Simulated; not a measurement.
## How far is PAW off for BeI₂?

```
Be I
1.0
    -3.01250    5.65800    3.01750
     3.01250   -5.65800    3.01750
     3.01250    5.65800   -3.01750
Be I
2 4
Direct
  0.25000 0.25000 0.00000
  0.75000 0.75000 0.00000
  0.11811 0.22131 0.33942
  0.88189 0.77869 0.66058
  0.38189 0.72131 0.10320
  0.61811 0.27869 0.89680
```

Atom numbers follow the list: Be1, Be2, I3, I4, I5, I6.

The cell is COD entry 1526852, as deposited and not checked against the literature; nothing was relaxed.

Spin–orbit coupling is left out, though it moves levels of the heavy atoms by tenths of an eV or more.

Levels of theory: DFT, PBE, PAW with the program's default frozen-core files, scalar-relativistic; DFT, PBE, all-electron PAW with datasets made for the crystal, scalar-relativistic; DFT, PBE, all-electron LAPW, scalar-relativistic.

For PAW: a Γ-centred 4×5×4 k mesh, Fermi–Dirac smearing of 0.01 eV, cutoff 420 eV, no spin polarisation; this mesh doesn't keep the crystal's whole symmetry, which leaves small spurious terms. The crystal-made all-electron datasets (AE datasets) take a cutoff of 160 eV at this cell. LAPW targets a basis error of 1 meV/atom. The runs share mesh, smearing and spin set-up. Plane-wave (PAW) pressures include the program's estimate of the Pulay term.

Stress and pressure are positive in compression.

Spin–orbit coupling is left out, which moves gradients at and beside heavy atoms by some per cent and at worst by a factor of two.

Levels count from the top of the valence band.

| quantity | PAW | AE datasets | LAPW |
| --- | --- | --- | --- |
| pressure (GPa) | 1.00 | 1.00 | 1.00 |
| stress xx (GPa) | 1.07 | 1.07 | 1.07 |
| stress zz (GPa) | 0.87 | 0.87 | 0.88 |
| force on I3, y (eV/Å) | -0.018 | -0.018 | -0.018 |
| band gap (eV) | 3.844 | 3.848 | 3.848 |
| highest filled level at X (eV) | -0.312 | -0.312 | -0.312 |
| lowest empty level at X (eV) | 3.863 | 3.867 | 3.867 |
| highest filled level at F0 (eV) | -0.025 | -0.025 | -0.025 |
| lowest empty level at F0 (eV) | 4.479 | 4.483 | 4.483 |
| highest filled level at Γ (eV) | -0.023 | -0.021 | -0.021 |
| lowest empty level at Γ (eV) | 4.095 | 4.097 | 4.097 |
| field gradient Vzz at I3 (10²¹ V/m²) | -37.16 | -37.15 | – |

PAW's pressure differs from the LAPW value by about 0.01 GPa or less.

Run times: 3 timed runs behind this (inputs of 6 atoms) took 32 to 98 s of wall time each, on 2 threads (processor not recorded). The program was a development build.
